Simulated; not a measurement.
## NaTiS₂: frozen-core PAW against all-electron methods

```
Na Ti S
1.0
     1.73450    1.00141    6.86000
    -1.73450    1.00141    6.86000
     0.00000   -2.00283    6.86000
Na Ti S
1 1 2
Cartesian
  0.0000 0.0000 10.2900
  0.0000 0.0000 0.0000
  0.0000 0.0000 5.6389
  0.0000 0.0000 14.9411
```

Atom numbers follow the list: Na1, Ti2, S3, S4.

Conventional cell: a = 3.469 Å, b = 3.469 Å, c = 20.580 Å, α = 90.00°, β = 90.00°, γ = 120.00°. Na (atom 1) has 6 S at 2.98 Å as nearest neighbours. Around Ti (atom 2) lie 6 S at 2.35 Å. Around S (atom 3) lie 3 Ti at 2.35 Å.

The cell comes from COD entry 1538532, which wasn't checked; take it as a given geometry.

Spin polarisation is left out, and whether a magnetic state lies lower isn't shown here.

All numbers are computed: DFT, LDA, PAW with the program's default frozen-core files, scalar-relativistic; DFT, LDA, all-electron LAPW, scalar-relativistic.

For PAW: a Γ-centred 11×11×11 k mesh, Fermi–Dirac smearing of 0.08 eV, cutoff 420 eV, no spin polarisation; the PAW files were made with PBE, and the program remakes their frozen cores for this functional. LAPW targets a basis error of 1 meV/atom. The runs share mesh, smearing and spin set-up. Plane-wave (PAW) pressures include the program's estimate of the Pulay term.

Stress and pressure are positive in compression.

Levels count from the Fermi level.

PAW results:

```
                       quantity     PAW
                 pressure (GPa)    5.78
                stress xx (GPa)    5.47
                stress zz (GPa)    6.40
          force on S3, z (eV/Å)  -2.800
 highest filled level at F (eV)  -0.524
   lowest empty level at F (eV)   0.918
highest filled level at H0 (eV)  -3.493
  lowest empty level at H0 (eV)   0.185
highest filled level at H2 (eV)  -3.493
  lowest empty level at H2 (eV)   0.185
```

(1) What does LAPW (all electrons) give for the same quantities?

## Answers

(1) 
```csv
quantity,LAPW
pressure (GPa),5.81
stress xx (GPa),5.51
stress zz (GPa),6.42
"force on S3, z (eV/Å)",-2.804
highest filled level at F (eV),-0.525
lowest empty level at F (eV),0.920
highest filled level at H0 (eV),-3.494
lowest empty level at H0 (eV),0.185
highest filled level at H2 (eV),-3.494
lowest empty level at H2 (eV),0.185
```

Of two timed runs behind this (inputs of 4 atoms), the shorter needed 47 s of wall time and the longer 2.1 min, on one thread of Arm Neoverse V1. Launch command: `dft run input.yaml --threads 1 --pin off --max-ram 4096MiB --backend cpu --events-out ev --progress --plain --runs-dir out`. The hosts were shared, and the program was a development build.
